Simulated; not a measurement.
Crystal: YSi.

```
CELL_PARAMETERS angstrom
2.14330 -5.28377 0.00000
2.14330 5.28377 0.00000
0.00000 0.00000 3.83365
ATOMIC_POSITIONS crystal
Y 0.85937 0.14063 0.25000
Y 0.14063 0.85937 0.75000
Si 0.57552 0.42448 0.25000
Si 0.42448 0.57552 0.75000
```

The cell is a database's computed one.

```yaml
Program: an electronic-structure code
Task: relaxation of cell and atoms
Functional: BLYP
Potentials_or_basis: built-in PAW
Cutoff: "420 eV (not typed: the program's choice for these potentials)"
k_mesh: 7 × 7 × 7
Occupations: fermi-dirac, width 0.05 eV
Spin: no spin polarisation
```

At the start: volume 21.71 Å³/atom.

Problem. Where does the relaxation end?

Solution. It ends after 6 steps and the volume is 22.59 Å³/atom (+4.1 %); space group Cmcm (No. 63, to 0.05 Å).

The path:
| step | energy change (eV) | largest force (eV/Å) | volume (Å³) |
| --- | --- | --- | --- |
| 1 | 0.0000 | 0.2118 | 86.83 |
| 2 | -0.0108 | 0.3182 | 92.93 |
| 3 | -0.0401 | 0.1148 | 90.41 |
| 4 | -0.0411 | 0.0314 | 90.30 |
| 5 | -0.0420 | 0.0098 | 90.38 |
| 6 | -0.0425 | 0.0099 | 90.38 |

Final structure:
```
CELL_PARAMETERS angstrom
2.16978 -5.33464 0.00000
2.16978 5.33464 0.00000
0.00000 0.00000 3.90399
ATOMIC_POSITIONS crystal
Y 0.86019 0.13981 0.25000
Y 0.13981 0.86019 0.75000
Si 0.57804 0.42196 0.25000
Si 0.42196 0.57804 0.75000
```

Caveat: the plane-wave basis is chosen anew once the cell has moved, so the energies of steps on either side of that aren't comparable; the PAW data sets come from PBE, with cores solved anew for the run's functional, which leaves a small shift of forces and pressure.

Cost: the BLYP cell relaxation behind this (4 atoms in its input) took 47 s (wall time) on 2 threads of Intel Xeon at 2.5 GHz (Skylake/Cascade Lake), with a peak memory of 0.46 GiB. Command: `dft run input.yaml --threads 2 --pin off --max-ram 5120MiB --backend cpu --events-out ev --progress --plain --runs-dir out`. The host was shared, and the program was a development build.
